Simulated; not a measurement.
**LaH3O3 — ¹³⁹La nuclear quadrupole resonance**

Cell: a Materials Project structure (computed, not necessarily an observed phase), taken as it stands.

Space group P2_1/m (No. 11); a = 6.6168, b = 3.8322, c = 6.6647 Å, β = 119.33°.

| site | Wyckoff | site symmetry | x | y | z |
| --- | --- | --- | --- | --- | --- |
| La | 2e | m | 0.1636 | 0.7500 | 0.8300 |
| H3 | 2e | m | 0.6355 | 0.7500 | 0.3514 |
| H4 | 2e | m | 0.6399 | 0.7500 | 0.8015 |
| H5 | 2e | m | 0.2161 | 0.7500 | 0.3561 |
| O9 | 2e | m | 0.5858 | 0.7500 | 0.1875 |
| O10 | 2e | m | 0.8067 | 0.7500 | 0.9015 |
| O11 | 2e | m | 0.1052 | 0.7500 | 0.4127 |

One atom of each set is listed.

The numbers come from a DFT calculation (PBE, plane waves and PAW, scalar-relativistic, 420 eV cutoff, Γ-centred 4×6×4 k-points, Fermi–Dirac smearing 0.02 eV).

¹³⁹La: I = 7/2, Q = 206.0 mb (year-2017 value). Static lattice, zero field.

**Question.** The simulated lines lie at 3.87, 7.32, 11.1 MHz. What are |C_Q|, η and |V_zz| at La?

**Answer.** For I = 7/2 and η = 0 the lines are |C_Q|/14 times 1, 2 and 3; η shifts the lowest up most. Here |C_Q| = 51.6 MHz, η = 0.12 and |V_zz| = 10.37 × 10²¹ V/m². The calculation gives V_zz negative; the lines don't show the sign. The site has 9 O at 2.56–2.64 Å.

The largest force is 0.3 eV/Å, so the atoms aren't at the calculated equilibrium and relaxing them would move these values. Without spin–orbit coupling (the program notes it for La) the gradients can shift by some per cent, and by up to a factor of two, as the program warns.

Hardware: 1 thread of Arm Neoverse V1 (aarch64; 8 cores open to the job, memory cap 2.5 GiB, no GPU), a shared host with a load of 0.4 a core. Wall time 28 s, CPU time 28 s, peak memory 0.55 GiB.
